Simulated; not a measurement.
# BaO under changes of volume

One of the cells (20.797 Å³/atom); the others are scaled copies at fixed shape and fractional positions:

```
CELL_PARAMETERS angstrom
0.00000 2.75000 2.75000
2.75000 0.00000 2.75000
2.75000 2.75000 0.00000
ATOMIC_POSITIONS crystal
Ba 0.00000 0.00000 0.00000
O 0.50000 0.50000 0.50000
```

```yaml
Program: an electronic-structure code
Functional: r2SCAN
Potentials_or_basis: built-in PAW
Cutoff: "500 eV (not typed: the program's choice for these potentials)"
k_mesh: 8 × 8 × 8
Occupations: fermi-dirac, width 0.05 eV
Spin: no spin polarisation
```

```tsv
volume (Å³/atom)	energy over the lowest point (meV/atom)	pressure (GPa)	gap on the mesh (eV)
19.549	39.82	7.9	2.05
19.965	22.23	5.7	2.14
20.381	10.09	3.7	2.22
20.797	?	?	?
21.213	0.00	0.3	2.36
21.629	1.08	-1.1	2.43
22.045	5.70	-2.4	2.48
```

Problem. What does the run at 20.797 Å³/atom give?

Solution. Energy over the lowest point 2.85 meV/atom; pressure 1.9 GPa; gap on the mesh 2.29 eV.

Worked out: A Birch-Murnaghan fit of order 3 (a polynomial in V^(-2/3)) to the other rows has its minimum at 21.30 Å³/atom with B0 = V·E''(V) = 76 GPa and B' = 4.5. It gives 2.85 meV/atom at 20.797 Å³/atom, against the run's 2.85, and -dE/dV = 1.9 GPa, against 1.9. A parabola through the other rows of the gap, of slope 3.57 eV per unit of ln V (its deformation potential) there, gives 2.29 eV, against the run's 2.29.

Energies are extrapolated to zero smearing.

Caveats: spin-orbit coupling is left out, which moves the levels of the heavy elements; the PAW data sets come from PBE, with cores solved anew for the run's functional, which leaves a small shift of forces and pressure.

A mesh can miss the band edges.

Timing: 7 timed runs behind this (r2SCAN single point; inputs of 2 atoms) took 1.4 to 3.2 s of wall time each (median 2.6 s), on 2 threads of AMD EPYC 7R43 (Zen 3). Launch command: `dft run input.yaml --threads 2 --pin off --max-ram 5632MiB --backend cpu --events-out ev --progress --plain --runs-dir out`. The hosts were shared, so the times are rough. The program was a development build.
